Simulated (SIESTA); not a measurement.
# TePt (P6_3/mmc) in SIESTA: further runs, part 2 of 2

SIESTA 5.4.2.

### Step 3. Single point, LDA, 20.94 Å³/atom

The input, TePt.fdf:

```
SystemName                      TePt
SystemLabel                     TePt
NumberOfSpecies                 2
NumberOfAtoms                   4
%block ChemicalSpeciesLabel
  1  78 Pt
  2  52 Te
%endblock ChemicalSpeciesLabel

LatticeConstant                 1.0 Ang
%block LatticeVectors
     4.1758578728     0.0000000000     0.0000000000
    -2.0879289364     3.6163990004     0.0000000000
     0.0000000000     0.0000000000     5.5461922223
%endblock LatticeVectors
AtomicCoordinatesFormat         Fractional
%block AtomicCoordinatesAndAtomicSpecies
     0.0000000000     0.0000000000     0.0000000000  1  Pt
     0.0000000000     0.0000000000     0.5000000000  1  Pt
     0.3333333333     0.6666666667     0.2500000000  2  Te
     0.6666666667     0.3333333333     0.7500000000  2  Te
%endblock AtomicCoordinatesAndAtomicSpecies

%block kgrid.MonkhorstPack
    7   0   0  0.0
    0   7   0  0.0
    0   0   5  0.0
%endblock kgrid.MonkhorstPack
XC.Functional                   LDA
XC.Authors                      PW92
PAO.BasisSize                   DZP
PAO.EnergyShift                 0.003 Ry
Mesh.Cutoff                     800 Ry
OccupationFunction              FD
ElectronicTemperature           0.05 eV
MaxSCFIterations                120
SCF.MustConverge                false
SCF.Mixer.Method                Pulay
SCF.Mixer.Weight                0.25
SCF.Mixer.History               8
SCF.DM.Tolerance                5.0e-05
SCF.H.Tolerance                 1.0e-03 eV
WriteForces                     true
Charge.Mulliken                 end
%block PAO.Basis
  Pt 5
  n=5 0 2
    2.732 0.000
  n=6 0 2
    7.210 0.000
  n=5 1 2
    3.260 0.000
  n=6 1 1
    7.210
  n=5 2 2
    5.681 0.000
  Te 4
  n=5 0 2
    5.613 0.000
  n=5 1 2
    7.253 0.000
  n=4 2 2
    3.260 0.000
  n=5 2 1
    7.253
%endblock PAO.Basis
```

Potentials or basis: PseudoDojo 0.4 standard (LDA files), DZP (energy shift 0.003 Ry; two zetas on semicore shells).

Command:

```sh
$ siesta TePt.fdf > TePt.out 2>&1
```

Results (log left out):

```
Free energy            : -12805.5420 eV
Pressure               : 3.7 GPa
Band gap on the k mesh : none (metal or under the smearing width)
```

Caveat: short orbitals over semicore shells can move pressures by several GPa; the basis of atomic orbitals isn't converged, which shifts pressures, moduli and gaps.

### Step 4. Single point, LDA, 21.38 Å³/atom

TePt.fdf: that of step 3 with these lines changed.

```diff
@@ -11,5 +11,5 @@
 %block LatticeVectors
-     4.1758578728     0.0000000000     0.0000000000
-    -2.0879289364     3.6163990004     0.0000000000
-     0.0000000000     0.0000000000     5.5461922223
+     4.2052662916     0.0000000000     0.0000000000
+    -2.1026331458     3.6418674381     0.0000000000
+     0.0000000000     0.0000000000     5.5852512009
 %endblock LatticeVectors
```

Command:

```sh
$ siesta < TePt.fdf > TePt.out 2>&1
```

The run converged. Its results:

* Free energy: -12805.5637 eV
* Pressure: 0.3 GPa
* Band gap on the k mesh: none (metal or under the smearing width)

Caveat: short orbitals over semicore shells can move pressures by several GPa; the basis of atomic orbitals isn't converged, which shifts pressures, moduli and gaps.

### Step 5. Single point, LDA, 21.83 Å³/atom

TePt.fdf: that of step 4 with these lines changed.

```diff
@@ -11,5 +11,5 @@
 %block LatticeVectors
-     4.2052662916     0.0000000000     0.0000000000
-    -2.1026331458     3.6418674381     0.0000000000
-     0.0000000000     0.0000000000     5.5852512009
+     4.2342690445     0.0000000000     0.0000000000
+    -2.1171345223     3.6669845590     0.0000000000
+     0.0000000000     0.0000000000     5.6237713920
 %endblock LatticeVectors
```

Command:

```sh
$ siesta TePt.fdf > TePt.out 2>&1
```

It converged, with:

```yaml
Free_energy: -12805.5500 eV
Pressure: -2.7 GPa
Band_gap_on_the_k_mesh: none (metal or under the smearing width)
```

Caveat: short orbitals over semicore shells can move pressures by several GPa; the basis of atomic orbitals isn't converged, which shifts pressures, moduli and gaps.

### Step 6. Single point, LDA, 22.28 Å³/atom

TePt.fdf: that of step 5 with these lines changed.

```diff
@@ -11,5 +11,5 @@
 %block LatticeVectors
-     4.2342690445     0.0000000000     0.0000000000
-    -2.1171345223     3.6669845590     0.0000000000
-     0.0000000000     0.0000000000     5.6237713920
+     4.2628798384     0.0000000000     0.0000000000
+    -2.1314399192     3.6917622333     0.0000000000
+     0.0000000000     0.0000000000     5.6617710000
 %endblock LatticeVectors
```

Potentials or basis: PseudoDojo 0.4 standard (LDA files), DZP (energy shift 0.003 Ry; two zetas on semicore shells).

Command:

```sh
$ siesta < TePt.fdf > TePt.out 2>&1
```

Results (log left out):

```
Free energy            : -12805.5051 eV
Pressure               : -5.3 GPa
Band gap on the k mesh : none (metal or under the smearing width)
```

Caveat: short orbitals over semicore shells can move pressures by several GPa; the basis of atomic orbitals isn't converged, which shifts pressures, moduli and gaps.

### Step 7. Single point, LDA, 22.72 Å³/atom

TePt.fdf: that of step 6 with these lines changed.

```diff
@@ -11,5 +11,5 @@
 %block LatticeVectors
-     4.2628798384     0.0000000000     0.0000000000
-    -2.1314399192     3.6917622333     0.0000000000
-     0.0000000000     0.0000000000     5.6617710000
+     4.2911116535     0.0000000000     0.0000000000
+    -2.1455558267     3.7162117023     0.0000000000
+     0.0000000000     0.0000000000     5.6992672649
 %endblock LatticeVectors
```

Command:

```sh
$ siesta < TePt.fdf > TePt.out 2>&1
```

Results (log left out):

```
Free energy            : -12805.4333 eV
Pressure               : -7.5 GPa
Band gap on the k mesh : none (metal or under the smearing width)
```

Caveat: short orbitals over semicore shells can move pressures by several GPa; the basis of atomic orbitals isn't converged, which shifts pressures, moduli and gaps.

### Step 8. Single point, LDA, 23.17 Å³/atom

TePt.fdf: that of step 7 with these lines changed.

```diff
@@ -11,5 +11,5 @@
 %block LatticeVectors
-     4.2911116535     0.0000000000     0.0000000000
-    -2.1455558267     3.7162117023     0.0000000000
-     0.0000000000     0.0000000000     5.6992672649
+     4.3189767956     0.0000000000     0.0000000000
+    -2.1594883978     3.7403436233     0.0000000000
+     0.0000000000     0.0000000000     5.7362765309
 %endblock LatticeVectors
```

Command:

```sh
$ siesta < TePt.fdf > TePt.out 2>&1
```

The run converged. Its results:

* Free energy: -12805.3379 eV
* Pressure: -9.5 GPa
* Band gap on the k mesh: none (metal or under the smearing width)

Caveat: short orbitals over semicore shells can move pressures by several GPa; the basis of atomic orbitals isn't converged, which shifts pressures, moduli and gaps.

### Step 9. Single point, LDA, 23.61 Å³/atom

TePt.fdf: that of step 8 with these lines changed.

```diff
@@ -11,5 +11,5 @@
 %block LatticeVectors
-     4.3189767956     0.0000000000     0.0000000000
-    -2.1594883978     3.7403436233     0.0000000000
-     0.0000000000     0.0000000000     5.7362765309
+     4.3464869437     0.0000000000     0.0000000000
+    -2.1732434718     3.7641681104     0.0000000000
+     0.0000000000     0.0000000000     5.7728143092
 %endblock LatticeVectors
```

Potentials or basis: PseudoDojo 0.4 standard (LDA files), DZP (energy shift 0.003 Ry; two zetas on semicore shells).

Command:

```sh
$ siesta < TePt.fdf > TePt.out 2>&1
```

It converged, with:

```yaml
Free_energy: -12805.2216 eV
Pressure: -11.3 GPa
Band_gap_on_the_k_mesh: none (metal or under the smearing width)
```

Caveat: short orbitals over semicore shells can move pressures by several GPa; the basis of atomic orbitals isn't converged, which shifts pressures, moduli and gaps.

### Step 10. Equation of state, LDA

This step only gathers the single runs of the series.

Results:

```yaml
Equilibrium_volume: 21.42 Å³/atom
Bulk_modulus_at_fixed_shape_and_positions: 151 GPa
Pressure_derivative_of_the_bulk_modulus: 5.4
```

Energy against volume, from the lowest point:
| volume (Å³/atom) | energy (meV/atom) |
| --- | --- |
| 20.939 | 5.42 |
| 21.385 | 0.00 |
| 21.830 | 3.43 |
| 22.276 | 14.65 |
| 22.721 | 32.61 |
| 23.167 | 56.46 |
| 23.612 | 85.52 |

Caveat: short orbitals over semicore shells can move pressures by several GPa; the cell was scaled at fixed shape and fractional positions, which overstates the stiffness of a crystal with free parameters, most of all of layers and chains; the basis of atomic orbitals isn't converged, which shifts pressures, moduli and gaps. The run has no spin-orbit coupling, so splittings on Pt, Te are missing.
